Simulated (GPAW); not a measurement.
Input of a GPAW 26.7.0 run:

run.py

```python
from ase.dft.bandgap import bandgap
from ase.io import read, write
from ase.units import GPa
from gpaw import GPAW, PW

atoms = read('POSCAR')

calc = GPAW(mode=PW(800),
            xc='PBE',
            kpts={'size': (4, 4, 5), 'gamma': True},
            occupations={'name': 'fermi-dirac', 'width': 0.05},
            nbands=55,
            convergence={'density': 1e-05, 'energy': 1e-05},
            maxiter=150,
            txt='gpaw.txt')
atoms.calc = calc
energy = atoms.get_potential_energy()
forces = atoms.get_forces()
stress = atoms.get_stress()
calc.write('gs.gpw')
write('result.traj', atoms)
print(f'Energy: {energy:.6f} eV')
print('Forces (eV/A):')
print(forces.round(4))
print('Stress (GPa):', (stress / GPa).round(3))
print('Fermi level:', round(calc.get_fermi_level(), 4), 'eV')
print(f'Gap: {bandgap(calc)[0]:.4f} eV, direct: {bandgap(calc, direct=True)[0]:.4f} eV')
```

POSCAR

```
WO3
1.0
    5.3561310000      0.0000000000      0.0000000000
    0.0000000000      5.3031000000      0.0000000000
    0.0000000000      0.0000000000      3.9348000000
W O
2 6
Direct
    0.0000000000      0.5000000000      0.0664000000
    0.5000000000      0.0000000000      0.9336000000
    0.0000000000      0.5000000000      0.5060000000
    0.5000000000      0.0000000000      0.4940000000
    0.2500000000      0.2500000000      0.0000000000
    0.7500000000      0.2500000000      0.0000000000
    0.7500000000      0.7500000000      0.0000000000
    0.2500000000      0.7500000000      0.0000000000
```

Potentials or basis: GPAW PAW data sets (gpaw-data 1.2.1), pw.

The run is started by

```sh
$ OMP_NUM_THREADS=1 python run.py
```

Predict the pressure.

4.9 GPa.

What does it give for the largest force?

0.873 eV/Å.

What does it give for the band gap on the k mesh?

0.58 eV, indirect (least direct gap 0.59 eV).

Stress tensor (GPa, compression positive):
```
2.40 0.00 0.00
0.00 3.85 0.00
0.00 0.00 8.37
```

Caveat: the density grid can change from cell to cell, which puts small steps into energies and stress; spin-orbit coupling is left out, which moves the levels of the heavy elements; an odd mesh through Γ misses points on the zone boundary, where band edges often lie; the cell was measured hot, at 1200 K.

Run time: the PBE single point behind this (8 atoms in its input) took 3.1 min on one thread of Arm Neoverse V1. The host was shared with other jobs, which can slow a run.
